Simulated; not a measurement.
A run on BaO (P6_3/mmc) from a database structure left the output below. The cell was relaxed beforehand with r2SCAN.

The cell given to it:
```cif
data_structure
_symmetry_space_group_name_H-M 'P 1'
_symmetry_Int_Tables_number 1
_cell_length_a 3.7868
_cell_length_b 3.7868
_cell_length_c 6.6167
_cell_angle_alpha 90.000
_cell_angle_beta 90.000
_cell_angle_gamma 120.000
_cell_volume 82.17
loop_
_atom_site_label
_atom_site_type_symbol
_atom_site_fract_x
_atom_site_fract_y
_atom_site_fract_z
_atom_site_occupancy
Ba1 Ba 0.33333 0.66667 0.25000 1
Ba2 Ba 0.66667 0.33333 0.75000 1
O1 O 0.00000 0.00000 0.50000 1
O2 O 0.00000 0.00000 0.00000 1
```

Output, abridged:
```
Crystal: 4 atoms, lattice volume = 82.169 Å³
Basis set: ecut = 420 eV, 1607 PW (Γ)
Bands: 20, of which v1, the nominal top of the filled ones, is band 16 counted from 1 (15 counted from 0)
Symmetry: 24 space group operations
Space group: P63/mmc (ITA 194)
k-points: 14 of 72
SCF 1 converged in 6 iterations: F = -13038.992967 eV  dr2 = 3.46e-8
Free energy (F): -13038.992967 eV
Fermi energy:    9.004721 eV
--- Band table (eV; the first three rows and the last of 14) ---
  k-point 0: bands = […, 6.9187, 8.0451, 8.0451, 8.1133, 8.1133, 9.0047, 12.3114, 12.8689, 13.2241, 14.2906]
  k-point 1: bands = […, 7.7815, 7.7815, 8.0500, 8.0500, 8.0500, 8.0500, 13.0884, 13.0884, 14.6999, 14.6999]
  k-point 2: bands = […, 7.2335, 7.8381, 7.9686, 8.1548, 8.2459, 8.8427, 12.2113, 13.2872, 13.7230, 14.9319]
  k-point 13: bands = […, 7.1573, 7.1573, 8.1708, 8.1708, 8.9647, 8.9647, 13.7463, 13.7463, 14.4443, 14.4443]
--- G₀W₀: contour deformation, 6 samples at zero and on the imaginary axis and 1 off it, 72 q-points, 245 empty bands' worth ---
    ik  band        ε_KS         Σx   Σc(E_QP)       V_xc       Z   E_QP_lin       E_QP  E_QP is
     0    15      8.1133   -23.9856     4.6673   -18.6932  0.7176     7.4797     7.4883  root
     0    16      9.0047   -24.7490     4.4002   -19.8301  0.7286     8.4811     8.4860  root
     0    17     12.3114    -6.2083    -3.9863   -10.6197  0.8239    12.7385    12.7364  root
     0    18     12.8689    -7.9548    -3.9267   -12.5712  0.7944    13.5656    13.5586  root
     2    15      8.2459   -23.5881     4.4059   -18.5338  0.7256     7.5888     7.5975  root
     2    16      8.8427   -24.5415     4.4282   -19.5763  0.7269     8.3003     8.3057  root
     2    17     12.2113    -6.1730    -4.0794   -10.7688  0.8144    12.7311    12.7277  root
     2    18     13.2872    -7.8214    -3.8664   -12.2555  0.8055    13.8594    13.8550  root
     4    15      8.6063   -24.3735     4.4201   -19.3530  0.7281     7.9989     8.0059  root
     4    16      8.8758   -24.7933     4.4188   -19.8295  0.7284     8.3254     8.3308  root
     4    17     11.8065    -6.0671    -4.0084   -10.5315  0.8206    12.2651    12.2626  root
     4    18     13.8928    -8.7699    -3.9893   -13.4913  0.7873    14.6345    14.6250  root
     5    15      8.1654   -23.7697     4.5146   -18.6074  0.7224     7.5086     7.5177  root
     5    16      8.1654   -23.7697     4.5146   -18.6074  0.7224     7.5086     7.5177  root
     5    17     12.7751    -7.0570    -3.9893   -11.6185  0.8090    13.3518    13.3474  root
     5    18     12.7751    -7.0570    -3.9893   -11.6185  0.8090    13.3518    13.3474  root
     6    15      8.7652   -24.7002     4.4217   -19.7008  0.7291     8.1813     8.1875  root
     6    16      8.9755   -24.8665     4.3490   -19.9691  0.7315     8.4217     8.4271  root
     6    17     11.5309    -5.9984    -3.9546   -10.3952  0.8232    11.9753    11.9731  root
     6    18     13.8537    -6.9003    -4.2194   -11.8194  0.8156    14.5601    14.5534  root
     7    15      8.1775   -23.7734     4.5027   -18.6212  0.7229     7.5190     7.5281  root
     7    16      8.1775   -23.7734     4.5027   -18.6212  0.7229     7.5190     7.5281  root
     7    17     12.8148    -7.8659    -3.8307   -12.2923  0.8047    13.4152    13.4105  root
     7    18     12.8148    -7.8659    -3.8307   -12.2923  0.8047    13.4152    13.4105  root
     8    15      8.5248   -24.1232     4.3763   -19.1383  0.7282     7.9089     7.9162  root
     8    16      8.6680   -24.4549     4.5010   -19.3997  0.7240     8.1079     8.1139  root
     8    17     12.2107    -5.9409    -4.1390   -10.5479  0.8172    12.6815    12.6786  root
     8    18     13.7537    -8.7207    -3.9299   -13.3984  0.7916    14.5103    14.5015  root
     9    15      8.4574   -23.9082     4.3260   -18.9520  0.7297     7.8194     7.8272  root
     9    16      8.4574   -23.9082     4.3260   -18.9520  0.7297     7.8194     7.8272  root
     9    17     12.8524    -6.1780    -4.2134   -10.9503  0.8123    13.4157    13.4112  root
     9    18     12.8524    -6.1780    -4.2134   -10.9503  0.8123    13.4157    13.4112  root
    10    15      8.6162   -24.3615     4.3912   -19.3703  0.7288     8.0093     8.0163  root
    10    16      8.6785   -24.4462     4.4209   -19.4476  0.7274     8.0944     8.1008  root
    10    17     12.2050    -6.1581    -4.0845   -10.7244  0.8177    12.6898    12.6868  root
    10    18     13.8046    -8.0607    -4.1105   -12.8481  0.7913    14.4895    14.4815  root
  […]
```

The points are ik 0 = (0, 0, 0) (Γ), ik 2 = (0, 1/6, 0), ik 4 = (0, 1/3, 0), ik 5 = (0, 1/3, -1/2), ik 6 = (0, -1/2, 0) (M), ik 7 = (0, -1/2, -1/2) (L), ik 8 = (1/6, 1/6, 0), ik 9 = (1/6, 1/6, -1/2), ik 10 = (1/6, 1/3, 0), ik 11 = (1/6, 1/3, -1/2), ik 12 = (1/3, 1/3, 0) (K), ik 13 = (1/3, 1/3, -1/2) (H); band 16 is the last filled one.

Question: Write the input file that gave this output.

Answer:
```yaml
crystal:
  # lattice and atoms as above
kpoints:
  mp_grid: { grid: [6, 6, 2] }
hamiltonian:
  xc: pbe
scf:
  occupations: { method: fixed }
gw:
  n_empty_bands: 245
  ecut_chi: 120
  qp_bands: [v2, c2]
  qp_kpoints: band_edges
  screening: { model: contour_deformation }
```
The quasiparticle table needs the gw block. Close relatives of this functional can't be ruled out from these lines alone. Not every key shows in the log; this is the file that was used.

Command: `dft run input.yaml --threads 2 --pin off --max-ram 2211MiB --backend cpu --events-out ev --progress --plain --runs-dir out`. Wall time 88 s on 2 threads of Arm Neoverse V2, with other jobs on the host, load about 0.2 per core; peak host memory 0.55 GiB.

The values are computed, spin-unpolarised, and not measurements.

Spin-orbit coupling is left out.
